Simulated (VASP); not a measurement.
Crystal: NaMgF3.

```xyz
5
Lattice="3.9508 0.0000 0.0000 0.0000 3.9508 0.0000 0.0000 0.0000 3.9508" Properties=species:S:1:pos:R:3 pbc="T T T"
Mg    1.9754    1.9754    1.9754
Na    0.0000    0.0000    0.0000
F     0.0000    1.9754    1.9754
F     1.9754    0.0000    1.9754
F     1.9754    1.9754    0.0000
```

The cell comes from a database or a generator and needn't be the stable form of this composition.

```yaml
Program: VASP 6.6.1
Task: single point
Functional: PBEsol
Potentials_or_basis: VASP PAW PBE potentials, release 64 (Mg, Na_pv, F)
Cutoff: 520 eV
k_mesh: 7 × 7 × 7
Occupations: fermi-dirac, width 0.05 eV
Spin: no spin polarisation
```

On this cell: pressure -2.8 GPa; largest force zero by symmetry; band gap on the k mesh 5.86 eV, indirect (least direct gap 6.27 eV).

The same run follows on a disturbed copy (atoms moved at random, drawn with an rms of 0.05 Å):

```
Mg Na F
1.0
     3.95084    0.00000    0.00000
     0.00000    3.95084    0.00000
     0.00000    0.00000    3.95084
Mg Na F
1 1 3
Direct
  0.48211 0.50057 0.51662
  0.00807 0.00638 0.99563
  0.99512 0.50027 0.50650
  0.50639 0.99841 0.49856
  0.50314 0.50818 0.99693
```

What does the disturbed cell give?

The energy moves by +11.6 meV/atom; pressure -2.4 GPa; largest force 1.016 eV/Å; band gap on the k mesh 5.84 eV, indirect (least direct gap 6.26 eV).

Forces in eV/Å, atoms in the order of the input:
```
Mg   0.644 -0.018 -0.786
Na  -0.105 -0.025  0.048
F   -0.207 -0.050 -0.004
F   -0.179  0.178  0.036
F   -0.154 -0.085  0.705
```

Stress tensor (GPa, compression positive):
```
-2.49  0.03  0.10
 0.03 -2.89  0.01
 0.10  0.01 -1.94
```

Caveats: the PAW data sets were made with another functional, which shifts forces and pressure a little; an odd mesh through Γ misses points on the zone boundary, where band edges often lie.

Time and hardware: of two timed runs behind this (PBEsol single point; inputs of 5 atoms), the shorter took 13 s of wall time and the longer 96 s, on 2 MPI ranks of AMD EPYC 7R13 (Zen 3). Launch command: `mpirun -np 2 vasp_std > vasp.out`. The hosts were shared with other jobs, which can slow a run.
